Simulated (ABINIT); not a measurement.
A run of ABINIT 10.8.3 (patched build) is set up as follows.

Contents of run.abi:

```
# Pseudopotentials
pp_dirpath "./"
pseudos "Ta.GGA_PBE-JTH.xml, Ru.GGA_PBE-JTH.xml"

# Structure
acell 2.8669271063 2.8669271063 4.162423 Angstrom
rprim
     0.5769668843    -0.8167675400     0.0000000000
     0.5769668843     0.8167675400     0.0000000000
     0.0000000000     0.0000000000     1.0000000000
ntypat 2
znucl 73 44
natom 2
typat 1 2
xred
     0.5000000000     0.5000000000     0.5000000000
     0.0000000000     0.0000000000     0.0000000000
chkprim 0
chksymtnons 0
tolsym 1.0e-6

# Plane-wave basis
ecut 625.861884 eV
pawecutdg 45.0
pawxcdev 0

# k points
kptopt 1
ngkpt 10 10 7
nshiftk 1
shiftk 0.0 0.0 0.0

# Exchange and correlation
ixc 15

# Bands and occupations
nband 19
occopt 3
tsmear 0.05 eV

# SCF cycle
nstep 100
tolvrs 1.0e-9

# Output
iomode 3
prtwf 0
prtden 0
prteig 0
prtebands 0
```

Potentials or basis: JTH PAW PBE v2.0.

The run is started by

```sh
$ abinit run.abi > log 2>&1
```

Question: Predict the pressure.

Answer: 2.7 GPa.

Question: Predict the band gap on the k mesh.

Answer: None (metal or under the smearing width).

Stress tensor (GPa, compression positive):
```
3.72 0.00 0.00
0.00 0.71 0.00
0.00 0.00 3.57
```

Caveat: the PAW data sets were made with another functional, which shifts forces and pressure a little. Spin-orbit coupling is left out, which matters for the levels of Ta.

Timing: the RPBE single point behind this (2 atoms in its input) took 1.7 min of wall time on one thread of Arm Neoverse V1. The host was shared with other jobs.
